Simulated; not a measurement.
**Defect calculation, host SiO$_{2}$**

These are results of an electronic-structure code, DFT PBEsol, scalar-relativistic, plane waves, PAW, not measurements. Settings: 420 eV cutoff, 2×2×2 k-mesh, Gaussian smearing of 0.01 eV, collinear spin.

Host crystal, relaxed:

```cif
data_structure
_symmetry_space_group_name_H-M 'P 1'
_symmetry_Int_Tables_number 1
_cell_length_a 6.8656
_cell_length_b 6.8656
_cell_length_c 6.8656
_cell_angle_alpha 98.408
_cell_angle_beta 98.408
_cell_angle_gamma 135.035
_cell_volume 211.31
loop_
_atom_site_label
_atom_site_type_symbol
_atom_site_fract_x
_atom_site_fract_y
_atom_site_fract_z
_atom_site_occupancy
Si1 Si 0.17691 0.17691 0.35383 1
Si2 Si 0.82309 0.17691 0.00000 1
Si3 Si 0.17691 0.82309 0.00000 1
Si4 Si 0.82309 0.82309 0.64617 1
O1 O 0.50000 0.50000 0.50000 1
O2 O 0.00000 0.50000 0.00000 1
O3 O 0.50000 0.00000 0.00000 1
O4 O 0.00000 0.00000 0.50000 1
O5 O 0.00000 0.20942 0.20942 1
O6 O 0.79058 0.00000 0.79058 1
O7 O 0.20942 0.00000 0.20942 1
O8 O 0.00000 0.79058 0.79058 1
```

Supercell of 36 atoms, rows in host cell vectors: 0 1 1; 1 0 1; 1 1 -1. Atoms relax at the host's cell, keeping the symmetry that the supercell leaves at the site. The cell is small, so energies carry finite-size errors of tenths of an eV. The host's Kohn–Sham gap is 5.48 eV. Atoms are taken from and returned to the elements' standard states.

The defect is a foreign atom on a Si site at (0.177, 0.177, 0.354) of the host cell.

| charge | E_f at the valence band top (eV) | moment (μB) | largest move (Å) | atoms near the site |
| --- | --- | --- | --- | --- |
| 0 | 2.53 | 1.00 | 0.23 | 2 O at 1.72 Å, 2 O at 1.74 Å |

Task: Which element is it? Judge by the nearest distance in charge 0 and covalent radii.
A. Ta
B. Al
C. Zr
D. Tl
E. Sn

Result: B. The nearest neighbour is O at 1.72 Å, and the summed covalent radii with O are 1.87 Å for Al, 2.05 Å for Sn, 2.36 Å for Ta, 2.11 Å for Tl, 2.41 Å for Zr, so Al fits best. Bonds can miss such sums by a tenth of an ångström or more.

This form isn't the usual stable structure of the compound.

Cost: 5 of the runs behind this took 0.42 s to 3.3 min of wall time each (median 4.8 s), on 1 to 4 threads (processor not recorded). Of these: PBEsol single point, 9.9 s on 4 threads; PBEsol relaxation, 3.3 min on 4 threads. Each time covers all that its run computed. The program was a development build.
